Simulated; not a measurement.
Debugging a band structure of CdS, space group Fm-3m (the Python package of the program (0.2.0)).

Notebook, run cell by cell (the value of a cell's last expression is shown):

**Cell 1**
```python
from dataclasses import dataclass

import dft as az
import numpy as np
```

**Cell 2**
```python
@dataclass(frozen=True)
class Options:
    mesh: tuple[int, ...] = (8, 8, 8)
    occupations: str = "fixed"
    scf_tol: float = 1e-09
    n_empty: int = 6
```

**Cell 3**
```python
opts = Options()
```

**Cell 4**
```python
lattice = az.Lattice.of(
    (0.0, 2.753244, 2.753244),
    (2.753244, 0.0, 2.753244),
    (2.753244, 2.753244, 0.0),
)
sites = [
    ("Cd", (0.0, 0.0, 0.0)),
    ("S", (0.5, 0.5, 0.5)),
]
cds = az.Crystal(lattice=lattice)
for symbol, position in sites:
    cds = cds.atom(symbol, position)
```

**Cell 5**
```python
len(cds.resolved().sites)
```
Output:
```text
2
```

**Cell 6**
```python
# vertices of the path, as fractions of the reciprocal vectors
path = [
    ("K", (0.375, 0.375, 0.75)),
    ("G", (0.0, 0.0, 0.0)),
    ("L", (0.5, 0.5, 0.5)),
    ("W", (0.5, 0.25, 0.75)),
    ("X", (0.5, 0.0, 0.5)),
]
setup = cds.calculation()
setup = setup.functional(az.Functional.LDA).pseudopotentials("paw")
setup = setup.basis(34 * az.Ry)
setup = setup.kpoints(mesh=opts.mesh)
setup = setup.occupations(opts.occupations)
setup = setup.scf(tolerance=opts.scf_tol).band_structure([point for _, point in path], intervals=4)
setup = setup.scf(extra_bands=opts.n_empty)
planned = setup.session().plan(threads=1)
facts = planned.describe()
print("plan:", facts["n_bands"], "bands,", len(facts["kpoints_frac"]), "k-points, plane waves", facts["n_pw_range"], "grid", facts["fft_dense"])
result = planned.execute()
r = result.report
```
Output:
```text
plan: 19 bands, 29 k-points, plane waves [931, 960] grid [30, 30, 30]
RunWarning: iter 1: σ=0 fill of 13 bands saw a band overlap (occupied 9.2169 eV > unoccupied 9.1094 eV) — on an unconverged iterate often a transient of an unconverged empty band; one that stands at the close is told there (band_overlap_at_count); if the run fails to converge, the spectrum is likely genuinely metallic [...]
RunWarning: the bands overlap at the fill by count (13 filled at each k-point of a channel): the highest filled level, 9.112620 eV at k-index 4, stands 0.0250 eV over the lowest empty one, 9.087609 eV at k-index 20, so that a fill of the lowest levels lies lower and no gap is reported. A metal, or a carrier in a [...]
```

**Cell 7**
```python
[(site.symbol, site.position_frac.round(4).tolist()) for site in result.lattice.sites]
```
Output:
```text
[(<Element.CD: 'Cd'>, [0.0, 0.0, 0.0]), (<Element.S: 'S'>, [0.5, 0.5, 0.5])]
```

**Cell 8**
```python
type(result).__name__, type(r).__name__
```
Output:
```text
('RunOutcome', 'dict')
```

**Cell 9**
```python
print(f"free energy      {r['free_energy_ev']:.5f} eV")
print(f"per atom         {r['free_energy_ev'] / len(result.lattice.sites):.5f} eV")
print(f"SCF iterations   {r['n_iterations']}  (converged: {r['converged']})")

print("doubts on the final state:", r["published_state_doubts"] or "none")
print("warnings:", sorted({n["data"]["kind"] for n in result.notices if n["data"].get("severity") in ("warning", "doubt")}) or "none")
```
Output:
```text
free energy      -8988.41468 eV
per atom         -4494.20734 eV
SCF iterations   7  (converged: True)
doubts on the final state: ['band_overlap_at_count']
warnings: ['band_overlap_at_count', 'metallic_iterate']
```

**Cell 10**
```python
bands = result.band_structure()
fermi = bands.fermi_energy_ev
print(f"zero of the bands: {fermi:.3f} eV, the Fermi level found on the SCF mesh")
for spin, channel in enumerate(bands.channels):
    print("channel", spin, "- computed levels within 8 eV of the Fermi level")
    for i, (label, _) in enumerate(path):
        levels = channel.eigenvalues_ev[i * 4] - fermi
        print(f"  {label:3s}", " ".join(f"{e:7.3f}" for e in levels if abs(e) < 8))
```
Output:
```text
zero of the bands: 9.113 eV, the Fermi level found on the SCF mesh
channel 0 - computed levels within 8 eV of the Fermi level
  K    -7.712  -7.673  -7.475  -7.373  -6.961  -3.595  -3.540  -1.381   1.875   6.416
  G    -7.607  -7.607  -7.603  -7.603  -7.603  -0.736  -0.736  -0.736   0.571
  L    -7.897  -7.897  -7.850  -7.404  -7.404  -4.864   0.000   0.000   3.301   5.692   5.692   6.429
  W    -7.739  -7.600  -7.600  -7.339  -6.867  -3.166  -3.166  -2.918   3.182   6.445   7.456   7.456
  X    -7.757  -7.501  -7.339  -7.339  -6.687  -4.185  -2.108  -2.108  -0.025   5.936
```

The session ran to its end, but the result can't be trusted. Why?

The fault: fixed occupations, though the bands overlap at this level of theory. The correction:

```diff
--- before
+++ after
@@
     mesh: tuple[int, ...] = (8, 8, 8)
-    occupations: str = "fixed"
+    occupations: str = "fermi_dirac"
+    sigma: float = 0.05
     scf_tol: float = 1e-09
@@
 setup = setup.kpoints(mesh=opts.mesh)
-setup = setup.occupations(opts.occupations)
+setup = setup.occupations(opts.occupations, width=opts.sigma)
 setup = setup.scf(tolerance=opts.scf_tol).band_structure([point for _, point in path], intervals=4)
```

The cells in order, each with its output:

(earlier cells as before)

**Cell 2**
```python
@dataclass(frozen=True)
class Options:
    mesh: tuple[int, ...] = (8, 8, 8)
    occupations: str = "fermi_dirac"
    sigma: float = 0.05
    scf_tol: float = 1e-09
    n_empty: int = 6
```

**Cell 3**
```python
opts = Options()
```

**Cell 4**
```python
lattice = az.Lattice.of(
    (0.0, 2.753244, 2.753244),
    (2.753244, 0.0, 2.753244),
    (2.753244, 2.753244, 0.0),
)
sites = [
    ("Cd", (0.0, 0.0, 0.0)),
    ("S", (0.5, 0.5, 0.5)),
]
cds = az.Crystal(lattice=lattice)
for symbol, position in sites:
    cds = cds.atom(symbol, position)
```

**Cell 5**
```python
len(cds.resolved().sites)
```
Output:
```text
2
```

**Cell 6**
```python
# vertices of the path, as fractions of the reciprocal vectors
path = [
    ("K", (0.375, 0.375, 0.75)),
    ("G", (0.0, 0.0, 0.0)),
    ("L", (0.5, 0.5, 0.5)),
    ("W", (0.5, 0.25, 0.75)),
    ("X", (0.5, 0.0, 0.5)),
]
setup = cds.calculation()
setup = setup.functional(az.Functional.LDA).pseudopotentials("paw")
setup = setup.basis(34 * az.Ry)
setup = setup.kpoints(mesh=opts.mesh)
setup = setup.occupations(opts.occupations, width=opts.sigma)
setup = setup.scf(tolerance=opts.scf_tol).band_structure([point for _, point in path], intervals=4)
setup = setup.scf(extra_bands=opts.n_empty)
planned = setup.session().plan(threads=1)
facts = planned.describe()
print("plan:", facts["n_bands"], "bands,", len(facts["kpoints_frac"]), "k-points, plane waves", facts["n_pw_range"], "grid", facts["fft_dense"])
result = planned.execute()
r = result.report
```
Output:
```text
plan: 19 bands, 29 k-points, plane waves [931, 960] grid [30, 30, 30]
```

**Cell 7**
```python
[(site.symbol, site.position_frac.round(4).tolist()) for site in result.lattice.sites]
```
Output:
```text
[(<Element.CD: 'Cd'>, [0.0, 0.0, 0.0]), (<Element.S: 'S'>, [0.5, 0.5, 0.5])]
```

**Cell 8**
```python
type(result).__name__, type(r).__name__
```
Output:
```text
('RunOutcome', 'dict')
```

**Cell 9**
```python
print(f"free energy      {r['free_energy_ev']:.5f} eV")
print(f"per atom         {r['free_energy_ev'] / len(result.lattice.sites):.5f} eV")
print(f"SCF iterations   {r['n_iterations']}  (converged: {r['converged']})")

print("doubts on the final state:", r["published_state_doubts"] or "none")
print("warnings:", sorted({n["data"]["kind"] for n in result.notices if n["data"].get("severity") in ("warning", "doubt")}) or "none")
```
Output:
```text
free energy      -8988.41690 eV
per atom         -4494.20845 eV
SCF iterations   6  (converged: True)
doubts on the final state: none
warnings: none
```

**Cell 10**
```python
bands = result.band_structure()
fermi = bands.fermi_energy_ev
print(f"zero of the bands: {fermi:.3f} eV, the Fermi level found on the SCF mesh")
for spin, channel in enumerate(bands.channels):
    print("channel", spin, "- computed levels within 8 eV of the Fermi level")
    for i, (label, _) in enumerate(path):
        levels = channel.eigenvalues_ev[i * 4] - fermi
        print(f"  {label:3s}", " ".join(f"{e:7.3f}" for e in levels if abs(e) < 8))
```
Output:
```text
zero of the bands: 9.223 eV, the Fermi level found on the SCF mesh
channel 0 - computed levels within 8 eV of the Fermi level
  K    -7.815  -7.776  -7.577  -7.475  -7.066  -3.711  -3.653  -1.499   1.765   6.302
  G    -7.710  -7.710  -7.706  -7.706  -7.706  -0.856  -0.856  -0.856   0.459
  L    -7.954  -7.506  -7.506  -4.976  -0.119  -0.119   3.189   5.582   5.582   6.316
  W    -7.842  -7.703  -7.703  -7.441  -6.972  -3.282  -3.282  -3.031   3.068   6.335   7.341   7.341
  X    -7.860  -7.603  -7.441  -7.441  -6.792  -4.301  -2.226  -2.226  -0.133   5.825
```

What to keep in mind:
- Total energies depend on the potentials; only differences at equal settings carry meaning.
- The mesh is modest for a metal, so energies can be off by several to tens of meV an atom and pressures by half a GPa or more; differences at equal mesh fare better.
- This is a high-temperature or high-pressure form, not the ambient phase.
- Semilocal functionals can close the gap of narrow semiconductors, so an overlap this small needn't be real.
- This cell is a computed structure, which may not be the phase found in nature.
- Levels are Kohn-Sham eigenvalues on this mesh, without spin-orbit coupling.
- Finished in 2.3 s on 1 thread of Intel(R) Xeon(R) CPU @ 2.80GHz (Skylake/Cascade Lake) (shared host), peak memory 0.39 GiB.
